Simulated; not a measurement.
# TiRh (Pm-3m): elastic constants with PBEsol

Aim: the elastic constants of TiRh with PBEsol.

Everything below comes from runs of the program. Logs are shortened: lines on timing, memory, paths and dates and some standing lists are left out, and cuts for length are marked.

## 1. The crystal as given

It takes space group Pm-3m (No. 221, cubic). Conventional cell: a = 3.115 Å, b = 3.115 Å, c = 3.115 Å, α = 90.00°, β = 90.00°, γ = 90.00°. Rh (site symmetry m-3m) is surrounded by 8 Ti at 2.70 Å. Around Ti (site symmetry m-3m) lie 8 Rh at 2.70 Å.

The cell comes from a database or a generator and needn't be the stable form of this composition.

## 2. Elastic constants, PBEsol

File input.yaml:

```yaml
crystal:
  lattice:
    - [3.115202, 0.0, 0.0]
    - [0.0, 3.115202, 0.0]
    - [0.0, 0.0, 3.115202]
  atoms:
    - { symbol: Rh, position: [0.0, 0.0, 0.0] }
    - { symbol: Ti, position: [0.5, 0.5, 0.5] }
hamiltonian:
  xc: pbesol
  pseudopotentials: { kind: paw }
kpoints:
  mp_grid: { grid: [7, 7, 7] }
scf:
  occupations: { method: fermi_dirac, width: 0.05 }
output:
  forces: true
  stress: true
elastic:
  mode: relaxed_ion
  stencil: two_point
```

Potentials or basis: built-in PAW.

Run with:

```bash
> dft run input.yaml --threads 2 --pin off --max-ram 5632MiB --backend cpu --events-out ev --progress --plain --runs-dir out
```

Log:

```text
Warning: RAYON_NUM_THREADS=2 ignored (pool sized by the plan → 2); use --threads N
Engine: dft, aarch64-unknown-linux-gnu
Pseudopotentials: kind: paw
Pseudopotential: Rh, paw, valence charge 17, recommended cutoff 420 eV (normal), Rh.paw
Pseudopotential: Ti, paw, valence charge 12, recommended cutoff 420 eV (normal), Ti.paw
Functional definition: PBEsol
  exchange = pbesol_x
  correlation = pbesol_c
Crystal: 2 atoms, lattice volume = 30.231 Å³
Basis set: ecut = 420 eV, 619 PW (Γ), exchange–correlation on 48×48×48 points (8 copies of the dense FFT grid, shifted against one another)
Bands: 19, of which v1, the nominal top of the filled ones, is band 15 counted from 1 (14 counted from 0)
Symmetry: 48 space group operations
Space group: Pm-3m (ITA 221), of the structure as read, at distance tolerance 3.1e-5 Å
k-points: 20 of 343
Non-local potential: Rh, projectors of the file, l = 0: 3, l = 1: 2, l = 2: 2, l = 3: 1
Non-local potential: Ti, projectors of the file, l = 0: 3, l = 1: 2, l = 2: 3, l = 3: 1
PAW form: soft (Blöchl's): semilocal exchange-correlation on the pseudo side does not see the compensation charge
PAW frozen core: Rh, regenerated for the run's functional, and the local potential with it (the file was generated under x = pbe(κ = 0.804, μ = 0.2195149727645171), c = pbe(β = 0.06672455060314922))
PAW frozen core: Ti, regenerated for the run's functional, and the local potential with it (the file was generated under x = pbe(κ = 0.804, μ = 0.2195149727645171), c = pbe(β = 0.06672455060314922))
PAW one-centre angular grid: Rh, 590 points (default); XC on 64 Gauss nodes
PAW one-centre angular grid: Ti, 590 points (default); XC on 64 Gauss nodes
Initial density: superposition of atomic densities (neutral atoms: chi_scale 0, normalization atom), corrected by the library's trained network
Initial wavefunctions: pseudopotential atomic-orbital guess
Functional: x = pbesol(κ = 0.804, μ = 0.12345679012345678), c = pbesol(β = 0.046)
SCF iter   1: F=—  HF=-8814.070007 eV  |F-HF|=—  |Δ(HF+E_count)|=         —  Δρ=1.40e-2  dr2=8.23e-2  ethr=1.77e-3  ⟨swp⟩=4.2  Hψ=1487  notcnv=0
preconditioner: auto → none  [metal: Δε(μ)=0.031 eV  Ē_g=4.575 eV  σ=0.050 eV  W_gap=0.15  n_scr=6 (ndim 8)  ℏωp=24.4 eV  f_vac=0.000  D(μ)=4.59/eV (n_scr^D=80)  sad-step TF]
SCF iter   2: F=—  HF=-8814.064574 eV  |F-HF|=—  |Δ(HF+E_count)|=   5.43e-3  Δρ=8.76e-3  dr2=3.82e-2  ethr=2.84e-4  ⟨swp⟩=2.0  Hψ=612  notcnv=0
SCF iter   3: F=—  HF=-8814.060939 eV  |F-HF|=—  |Δ(HF+E_count)|=   3.63e-3  Δρ=2.12e-3  dr2=2.14e-3  ethr=1.32e-4  ⟨swp⟩=1.0  Hψ=380  notcnv=0
SCF iter   4: F=—  HF=-8814.060769 eV  |F-HF|=—  |Δ(HF+E_count)|=   1.70e-4  Δρ=4.11e-4  dr2=2.27e-5  ethr=7.37e-6  ⟨swp⟩=1.3  Hψ=395  notcnv=0
SCF iter   5: F=—  HF=-8814.060780 eV  |F-HF|=—  |Δ(HF+E_count)|=   1.13e-5  Δρ=2.81e-5  dr2=2.55e-7  ethr=7.82e-8  ⟨swp⟩=2.0  Hψ=518  notcnv=0
SCF iter   6: F=—  HF=-8814.060778 eV  |F-HF|=—  |Δ(HF+E_count)|=   2.26e-6  Δρ=4.00e-6  dr2=1.98e-9  ethr=8.79e-10  ⟨swp⟩=2.5  Hψ=649  notcnv=0
SCF iter   7: F=—  HF=-8814.060778 eV  |F-HF|=—  |Δ(HF+E_count)|=  2.95e-10  Δρ=4.11e-7  dr2=2.41e-11  ethr=6.81e-12  ⟨swp⟩=2.0  Hψ=633  notcnv=0
SCF iter   8: F=—  HF=-8814.060778 eV  |F-HF|=—  |Δ(HF+E_count)|=    0.00e0  Δρ=8.53e-8  dr2=1.85e-12  ethr=8.30e-14 (applied; sched 1.00e-12)  ⟨swp⟩=3.0  Hψ=686  notcnv=0
SCF iter   9: F=-8814.060778 eV  HF=-8814.060778 eV  |F-HF|=1.82e-12  |Δ(HF+E_count)|=    0.00e0  Δρ=4.64e-9  dr2=5.91e-15  ethr=1.00e-12  ⟨swp⟩=2.6  Hψ=1445  notcnv=0
SCF 1 converged in 9 iterations: F = -8814.060778 eV  dr2 = 5.91e-15
Crystal: 2 atoms, lattice volume = 30.171 Å³
Basis set: ecut = 420 eV, 611 PW (Γ), exchange–correlation on 48×48×48 points (8 copies of the dense FFT grid, shifted against one another)
Symmetry: 16 space group operations
k-points: 40 of 343
Initial density: handed on by an earlier stage of this run
Initial wavefunctions: those handed on with the density
iter 1 solved again at ethr=1.48e-6 eV; its pass at ethr=3.10e-3 eV (dr2=4.30e-4 eV) is discarded
SCF iter   1: F=—  HF=-8814.063945 eV  |F-HF|=—  |Δ(HF+E_count)|=         —  Δρ=9.83e-4  dr2=3.97e-4  ethr=1.48e-6  ⟨swp⟩=2.4  Hψ=3721  notcnv=0
preconditioner: auto → none  [metal: Δε(μ)=0.039 eV  Ē_g=4.606 eV  σ=0.050 eV  W_gap=0.18  n_scr=6 (ndim 8)  ℏωp=24.4 eV  f_vac=0.000  D(μ)=4.66/eV (n_scr^D=80)]
SCF iter   2: F=—  HF=-8814.063913 eV  |F-HF|=—  |Δ(HF+E_count)|=   3.19e-5  Δρ=3.46e-4  dr2=4.94e-5  ethr=1.37e-6  ⟨swp⟩=1.0  Hψ=760  notcnv=0
SCF iter   3: F=—  HF=-8814.063912 eV  |F-HF|=—  |Δ(HF+E_count)|=   1.19e-6  Δρ=1.42e-4  dr2=8.55e-6  ethr=1.70e-7  ⟨swp⟩=1.9  Hψ=897  notcnv=0
SCF iter   4: F=—  HF=-8814.063911 eV  |F-HF|=—  |Δ(HF+E_count)|=   5.70e-7  Δρ=2.92e-5  dr2=8.53e-8  ethr=2.95e-8  ⟨swp⟩=2.0  Hψ=1048  notcnv=0
SCF iter   5: F=—  HF=-8814.063907 eV  |F-HF|=—  |Δ(HF+E_count)|=   3.87e-6  Δρ=7.53e-6  dr2=6.91e-9  ethr=2.94e-10  ⟨swp⟩=2.0  Hψ=1237  notcnv=0
SCF iter   6: F=—  HF=-8814.063907 eV  |F-HF|=—  |Δ(HF+E_count)|=   1.28e-9  Δρ=1.35e-6  dr2=2.81e-10  ethr=2.38e-11  ⟨swp⟩=2.2  Hψ=1300  notcnv=0
SCF iter   7: F=—  HF=-8814.063907 eV  |F-HF|=—  |Δ(HF+E_count)|=  7.64e-11  Δρ=2.28e-7  dr2=9.31e-12  ethr=9.68e-13 (applied; sched 1.00e-12)  ⟨swp⟩=3.0  Hψ=1377  notcnv=0
SCF iter   8: F=—  HF=-8814.063907 eV  |F-HF|=—  |Δ(HF+E_count)|=    0.00e0  Δρ=4.03e-8  dr2=4.91e-13  ethr=3.21e-14 (applied; sched 1.00e-12)  ⟨swp⟩=2.3  Hψ=1129  notcnv=0
SCF iter   9: F=-8814.063907 eV  HF=-8814.063907 eV  |F-HF|=0.00e0  |Δ(HF+E_count)|=  3.64e-12  Δρ=1.03e-8  dr2=2.93e-14  ethr=1.00e-12  ⟨swp⟩=4.0  Hψ=2252  notcnv=0
SCF 2 converged in 9 iterations: F = -8814.063907 eV  dr2 = 2.93e-14
Crystal: 2 atoms, lattice volume = 30.292 Å³
iter 1 solved again at ethr=2.47e-10 eV; its pass at ethr=3.10e-3 eV (dr2=7.17e-8 eV) is discarded
SCF iter   1: F=—  HF=-8814.057614 eV  |F-HF|=—  |Δ(HF+E_count)|=         —  Δρ=7.41e-5  dr2=7.19e-8  ethr=2.47e-10  ⟨swp⟩=1.9  Hψ=3619  notcnv=0
preconditioner: auto → none  [metal: Δε(μ)=0.016 eV  Ē_g=4.582 eV  σ=0.050 eV  W_gap=0.08  n_scr=6 (ndim 8)  ℏωp=24.3 eV  f_vac=0.000  D(μ)=4.69/eV (n_scr^D=80)]
SCF iter   2: F=—  HF=-8814.057619 eV  |F-HF|=—  |Δ(HF+E_count)|=   5.24e-6  Δρ=3.66e-5  dr2=1.45e-8  ethr=2.47e-10  ⟨swp⟩=1.2  Hψ=776  notcnv=0
SCF iter   3: F=—  HF=-8814.057619 eV  |F-HF|=—  |Δ(HF+E_count)|=   7.98e-8  Δρ=7.12e-6  dr2=7.89e-10  ethr=4.99e-11  ⟨swp⟩=1.0  Hψ=760  notcnv=0
SCF iter   4: F=—  HF=-8814.057619 eV  |F-HF|=—  |Δ(HF+E_count)|=   2.85e-9  Δρ=5.58e-7  dr2=1.11e-11  ethr=2.72e-12  ⟨swp⟩=2.4  Hψ=1156  notcnv=0
SCF iter   5: F=—  HF=-8814.057619 eV  |F-HF|=—  |Δ(HF+E_count)|=  1.64e-11  Δρ=6.74e-8  dr2=4.53e-13  ethr=3.82e-14 (applied; sched 1.00e-12)  ⟨swp⟩=2.1  Hψ=1229  notcnv=0
SCF iter   6: F=-8814.057619 eV  HF=-8814.057619 eV  |F-HF|=0.00e0  |Δ(HF+E_count)|=    0.00e0  Δρ=2.06e-8  dr2=8.42e-14  ethr=1.00e-12  ⟨swp⟩=4.0  Hψ=2414  notcnv=0
SCF 3 converged in 6 iterations: F = -8814.057619 eV  dr2 = 8.42e-14
Symmetry: 8 space group operations
k-points: 64 of 343
iter 1 solved again at ethr=2.50e-8 eV; its pass at ethr=3.10e-3 eV (dr2=7.26e-6 eV) is discarded
SCF iter   1: F=—  HF=-8814.060760 eV  |F-HF|=—  |Δ(HF+E_count)|=         —  Δρ=2.05e-4  dr2=3.88e-6  ethr=2.50e-8  ⟨swp⟩=2.8  Hψ=6252  notcnv=0
preconditioner: auto → none  [metal: Δε(μ)=0.049 eV  Ē_g=4.598 eV  σ=0.050 eV  W_gap=0.23  n_scr=6 (ndim 8)  ℏωp=24.4 eV  f_vac=0.000  D(μ)=4.69/eV (n_scr^D=80)]
SCF iter   2: F=—  HF=-8814.060764 eV  |F-HF|=—  |Δ(HF+E_count)|=   4.08e-6  Δρ=8.48e-5  dr2=6.33e-7  ethr=1.34e-8  ⟨swp⟩=1.0  Hψ=1216  notcnv=0
SCF iter   3: F=—  HF=-8814.060763 eV  |F-HF|=—  |Δ(HF+E_count)|=   9.69e-7  Δρ=8.45e-6  dr2=5.82e-9  ethr=2.18e-9  ⟨swp⟩=1.0  Hψ=1218  notcnv=0
SCF iter   4: F=—  HF=-8814.060763 eV  |F-HF|=—  |Δ(HF+E_count)|=  3.64e-11  Δρ=6.45e-7  dr2=4.73e-11  ethr=2.01e-11  ⟨swp⟩=1.9  Hψ=1543  notcnv=0
SCF iter   5: F=—  HF=-8814.060763 eV  |F-HF|=—  |Δ(HF+E_count)|=  3.64e-12  Δρ=1.96e-7  dr2=2.77e-12  ethr=1.63e-13 (applied; sched 1.00e-12)  ⟨swp⟩=2.2  Hψ=2105  notcnv=0
SCF iter   6: F=—  HF=-8814.060763 eV  |F-HF|=—  |Δ(HF+E_count)|=  1.82e-12  Δρ=2.92e-8  dr2=1.32e-13  ethr=9.55e-15 (applied; sched 1.00e-12)  ⟨swp⟩=2.5  Hψ=1987  notcnv=0
SCF iter   7: F=-8814.060763 eV  HF=-8814.060763 eV  |F-HF|=0.00e0  |Δ(HF+E_count)|=    0.00e0  Δρ=6.45e-9  dr2=3.91e-15  ethr=1.00e-12  ⟨swp⟩=3.8  Hψ=3521  notcnv=0
SCF 4 converged in 7 iterations: F = -8814.060763 eV  dr2 = 3.91e-15
iter 1 solved again at ethr=3.63e-12 eV; its pass at ethr=3.10e-3 eV (dr2=1.05e-9 eV) is discarded
SCF iter   1: F=—  HF=-8814.060758 eV  |F-HF|=—  |Δ(HF+E_count)|=         —  Δρ=3.22e-6  dr2=1.04e-9  ethr=3.63e-12  ⟨swp⟩=2.5  Hψ=6345  notcnv=0
SCF iter   2: F=—  HF=-8814.060763 eV  |F-HF|=—  |Δ(HF+E_count)|=   5.17e-6  Δρ=1.30e-6  dr2=1.07e-10  ethr=3.59e-12  ⟨swp⟩=2.0  Hψ=2104  notcnv=0
SCF iter   3: F=—  HF=-8814.060763 eV  |F-HF|=—  |Δ(HF+E_count)|=  1.82e-11  Δρ=2.81e-7  dr2=4.05e-12  ethr=3.68e-13 (applied; sched 1.00e-12)  ⟨swp⟩=1.0  Hψ=1232  notcnv=0
SCF iter   4: F=—  HF=-8814.060763 eV  |F-HF|=—  |Δ(HF+E_count)|=    0.00e0  Δρ=4.27e-8  dr2=2.17e-13  ethr=1.40e-14 (applied; sched 1.00e-12)  ⟨swp⟩=2.1  Hψ=1980  notcnv=0
SCF iter   5: F=-8814.060763 eV  HF=-8814.060763 eV  |F-HF|=1.82e-12  |Δ(HF+E_count)|=  1.82e-12  Δρ=8.60e-9  dr2=1.30e-14  ethr=1.00e-12  ⟨swp⟩=3.8  Hψ=3484  notcnv=0
SCF 5 converged in 5 iterations: F = -8814.060763 eV  dr2 = 1.30e-14
SCF converged after 9 iterations
Free energy (F): -8814.060778 eV
Harris-Foulkes:  -8814.060778 eV  (|F-HF|=1.82e-12)
Internal energy: -8814.025316 eV  (E = F + TS)
E sigma→0 (E₀):  -8814.043047 eV
Entropy (-TS):   -0.035461 eV (-17.731 meV/atom)
Fermi energy:    18.233292 eV
--- Per-component energies (eV) ---
  E_band       = -268.062073
  E_kinetic    = 845.289628
  E_local      = -2494.247884  (includes V_loc(G=0)·N_el)
  E_nonlocal   = 365.062410
  E_hartree    = 928.772743
  E_xc         = -317.730392
  E_vxc        = -400.021009  (∫ρ·V_xc dr)
  E_paw        = -4545.978829  (= ΣΔE_a)
  E_vpaw       = -441.691647  (= ΣTr[D̂ρ^β])
  E_aug_tail   = 0.000940  (compensation charges beyond the density's cutoff)
  E_ewald      = -3595.609516
  E_core_change = 0.415584  (= ΣΔE_core)
  E_smearing   = -0.035461  (= −TS)
  E_closure    = 0.000000  (closes the sum)
  Σ components = -8814.060778   (vs F -8814.060778, Δ=0.00e0)
--- Forces (eV/Å), atoms counted from 1 ---
  atom   1  Rh    -0.00000000     0.00000000    -0.00000000
  atom   2  Ti     0.00000000    -0.00000000     0.00000000
  max |Σ_I F_I| component: 1.37e-29 eV/Å
--- Stress (GPa, compression-positive) ---
       -8.329640       0.000000       0.000000
        0.000000      -8.329640       0.000000
        0.000000       0.000000      -8.329640
  P = ⅓ Tr σ = -8.3296 GPa (-83.296 kbar)
--- Band table (eV; the first three rows and the last of 20) ---
  k-point 0: bands = ["-60.6293", "-39.0883", "-28.5180", "-28.5180", "-28.5180", "-15.3359", "-15.3359", "-15.3359", "10.6745", "13.0387", "13.0387", "15.8545", "15.8545", "15.8545", "18.9872", "18.9872", "20.6651", "20.6651", "20.6651"]
  k-point 1: bands = ["-60.6283", "-39.0855", "-28.5325", "-28.5162", "-28.5162", "-15.3757", "-15.3350", "-15.3350", "11.0658", "13.2101", "13.2923", "15.7910", "15.7910", "15.9556", "18.6920", "19.0889", "20.1163", "20.1163", "20.5062"]
  k-point 2: bands = ["-60.6259", "-39.0791", "-28.5650", "-28.5122", "-28.5122", "-15.4643", "-15.3328", "-15.3328", "12.1058", "13.6707", "13.9097", "15.6610", "15.6610", "16.2102", "17.9582", "19.1847", "19.1847", "19.2189", "20.1237"]
  k-point 19: bands = ["-60.6140", "-39.0370", "-28.5825", "-28.5818", "-28.5818", "-15.4938", "-15.4938", "-15.4911", "14.0478", "14.2166", "14.2166", "16.1145", "16.1145", "16.2462", "17.7301", "17.7301", "20.4925", "20.4925", "24.8936"]
--- Elastic constants: 2 strain directions × 2 members + reference (group order 48) ---
  dense FFT box of the reference and of every strained cell: 24×24×24
  strains applied: 11, 23; error gains: componentwise 1.00 (the most a stress slope's error grows in a printed constant), spectral 1.73 (1 for all six strains in a standard setting)
  C = ∂σ_k/∂η_j (tension-positive GPa; Voigt order 11 22 33 23 13 12):
        46.310    227.649    227.649     -0.000     -0.000     -0.000
       227.649     46.310    227.649     -0.000     -0.000     -0.000
       227.649    227.649     46.310     -0.000     -0.000     -0.000
        -0.000     -0.000     -0.000     52.138      0.000      0.000
         0.000      0.000     -0.000      0.000     52.138      0.000
        -0.000      0.000     -0.000      0.000      0.000     52.138
  reference stress σ⁰ (GPa):      8.330      8.330      8.330     -0.000     -0.000     -0.000
  C* (energy form; C + prestress term) asymmetry max|C*_kj − C*_jk| = 1.421e-13 GPa — a small one proves nothing (zero by symmetry where the batch's group is 432, −43m or m−3m); a large one is finite-difference/SCF noise where every solve meets its electron count
  moduli (Voigt/Reuss/Hill, GPa): K = 167.20/167.20/167.20   G = -4.98/140.92/67.97   E = 179.57   ν = 0.321
  mechanically stable: NO (min eigenvalue of sym C = -181.34 GPa)
  strain η (Voigt 11):  stress-route row diagonal C_11 = 46.31 GPa, energy-path curvature d²(F+E_count+ΔE)/dδ²/Ω₀ = 46.12 GPa
         δ    σ_11 (GPa)             F (eV)   n_scf  n_hpsi   n_pw
    -2.000e-3       8.2323       -8814.0639071       9   14305    611   relax 0 steps, max|allowed force component| 5.52e-30 eV/Å
     2.000e-3       8.4175       -8814.0576192       6   10556    619   relax 0 steps, max|allowed force component| 9.47e-30 eV/Å
  strain η (Voigt 23):  stress-route row diagonal C_44 = 52.14 GPa, energy-path curvature d²(F+E_count+ΔE)/dδ²/Ω₀ = 48.09 GPa
         δ    σ_23 (GPa)             F (eV)   n_scf  n_hpsi   n_pw
    -2.000e-3      -0.1043       -8814.0607631       7   18788    619   relax 0 steps, max|allowed force component| 6.31e-30 eV/Å
     2.000e-3       0.1043       -8814.0607631       5   16105    619   relax 0 steps, max|allowed force component| 5.92e-30 eV/Å
```

Run time: 4.1 s. Hardware: 2 threads of Arm Neoverse V2, shared host; peak memory 0.34 GiB.

What came out:

| Quantity | Value |
| --- | --- |
| Free energy | -8814.0608 eV |
| Pressure | -8.3 GPa |
| Band gap on the k mesh | none (metal or under the smearing width) |
| Elastic constants C11, C12, C44 | 46, 228, 52 GPa |
| Voigt bulk modulus | 167 GPa |

Elastic tensor in Voigt notation (GPa, in the Cartesian axes of the cell as first typed):
```
 46 228 228   0   0   0
228  46 228   0   0   0
228 228  46   0   0   0
  0   0   0  52   0   0
  0   0   0   0  52   0
  0   0   0   0   0  52
```

Caveat: the cell is more than 3 GPa from zero pressure, which shifts response properties; the elastic tensor has a negative eigenvalue, so either the cell is unstable as it stands or the mesh is too thin; the PAW data sets come from PBE, with cores solved anew for the run's functional, which leaves a small shift of forces and pressure.
